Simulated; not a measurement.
# TiRh: a sublattice displacement scan

The task, for TiRh: measure how stiffly every Ti atom is held.

Computed with an electronic-structure code (DFT PBEsol, scalar-relativistic, plane waves, PAW, unless a step's input says otherwise).

## (1) The system as given

It takes space group P4/mmm (No. 123, tetragonal). The conventional cell has a = 2.988 Å, b = 2.988 Å, c = 3.350 Å, α = 90.00°, β = 90.00°, γ = 90.00°. Ti (site symmetry 4/mmm) has 8 Rh at 2.70 Å and 4 Ti at 2.99 Å in its first shell of neighbours. Around Rh (site symmetry 4/mmm) lie 8 Ti at 2.70 Å and 4 Rh at 2.99 Å.

Coordinates:

```xyz
2
Lattice="2.9880 0.0000 0.0000 0.0000 2.9880 0.0000 0.0000 0.0000 3.3500" Properties=species:S:1:pos:R:3 pbc="T T T"
Ti    1.4940    1.4940    1.6750
Rh    0.0000    0.0000    0.0000
```

No relaxation comes first: the listed cell is the starting point.

## (2) Zero of energy

The reference gives a free energy of -8814.1249 eV, pressure -6.73 GPa, largest force 0.000 eV/Å and gap on the mesh none (metal). It was computed beforehand with the settings of the runs below.

## (3) Setting up a sublattice displacement scan

Every Ti atom is moved by x along the Cartesian unit vector (0.000, 1.000, 0.000); the cell and all other atoms stay fixed. Forces below are components along that vector, summed over the moved atoms.

## (4) Point x = -0.500 Å

input.yaml reads:

```yaml
crystal:
  lattice:
    - [2.988, 0.0, 0.0]
    - [0.0, 2.988, 0.0]
    - [0.0, 0.0, 3.35]
  atoms:
    - { symbol: Ti, position: [0.5, 0.3326639893, 0.5] }
    - { symbol: Rh, position: [0.0, 0.0, 0.0] }
basis:
  ecutwfc: 420
kpoints:
  mp_grid: { grid: [16, 16, 14] }
hamiltonian:
  xc: pbesol
scf:
  occupations: { method: gaussian, width: 0.15 }
output:
  forces: true
  stress: true
  eigenvalues: true
```

On the command line:

```bash
$ dft run input.yaml --threads 1 --pin off --max-ram 2560MiB --backend cpu --events-out ev --progress --plain --runs-dir out
```

## (5) x = 0.375 Å

Changes to input.yaml since step 4:

```diff
@@ -6,3 +6,3 @@
   atoms:
-    - { symbol: Ti, position: [0.5, 0.3326639893, 0.5] }
+    - { symbol: Ti, position: [0.5, 0.625502008, 0.5] }
     - { symbol: Rh, position: [0.0, 0.0, 0.0] }
```

## (6) x = -0.250 Å

Changes to input.yaml since step 5:

```diff
@@ -6,3 +6,3 @@
   atoms:
-    - { symbol: Ti, position: [0.5, 0.625502008, 0.5] }
+    - { symbol: Ti, position: [0.5, 0.4163319946, 0.5] }
     - { symbol: Rh, position: [0.0, 0.0, 0.0] }
```

## (7) Point x = 0.125 Å

Changes to input.yaml since step 6:

```diff
@@ -6,3 +6,3 @@
   atoms:
-    - { symbol: Ti, position: [0.5, 0.4163319946, 0.5] }
+    - { symbol: Ti, position: [0.5, 0.5418340027, 0.5] }
     - { symbol: Rh, position: [0.0, 0.0, 0.0] }
```

## (8) At x = 0.438 Å

Changes to input.yaml since step 7:

```diff
@@ -6,3 +6,3 @@
   atoms:
-    - { symbol: Ti, position: [0.5, 0.5418340027, 0.5] }
+    - { symbol: Ti, position: [0.5, 0.6464190094, 0.5] }
     - { symbol: Rh, position: [0.0, 0.0, 0.0] }
```

## (9) At x = 0.312 Å

Changes to input.yaml since step 8:

```diff
@@ -6,3 +6,3 @@
   atoms:
-    - { symbol: Ti, position: [0.5, 0.6464190094, 0.5] }
+    - { symbol: Ti, position: [0.5, 0.6045850067, 0.5] }
     - { symbol: Rh, position: [0.0, 0.0, 0.0] }
```

## (10) Point x = 0.188 Å

Changes to input.yaml since step 9:

```diff
@@ -6,3 +6,3 @@
   atoms:
-    - { symbol: Ti, position: [0.5, 0.6045850067, 0.5] }
+    - { symbol: Ti, position: [0.5, 0.562751004, 0.5] }
     - { symbol: Rh, position: [0.0, 0.0, 0.0] }
```

## (11) At x = 0.062 Å

Changes to input.yaml since step 10:

```diff
@@ -6,3 +6,3 @@
   atoms:
-    - { symbol: Ti, position: [0.5, 0.562751004, 0.5] }
+    - { symbol: Ti, position: [0.5, 0.5209170013, 0.5] }
     - { symbol: Rh, position: [0.0, 0.0, 0.0] }
```

(Steps that only read results are left out.)

**Question.** What will these runs give?

As calculated:

```
                                                        quantity       value
force constant along x, from the points at -0.250, 0 and 0.062 Å  3.47 eV/Å²
```

**Reading.** The restoring force grows by 3.47 eV/Å per Å near the site. The step of 0.25 Å is wide, so anharmonic terms mix in. The undisturbed cell stays the lowest of the sampled points.

Cost: 9 of the runs behind this (PBEsol single point; inputs of 2 atoms) needed 13 to 31 s of wall time each (median 23 s), on one thread of Arm Neoverse V1 or Arm Neoverse V2. The hosts were shared, and the program was a development build.
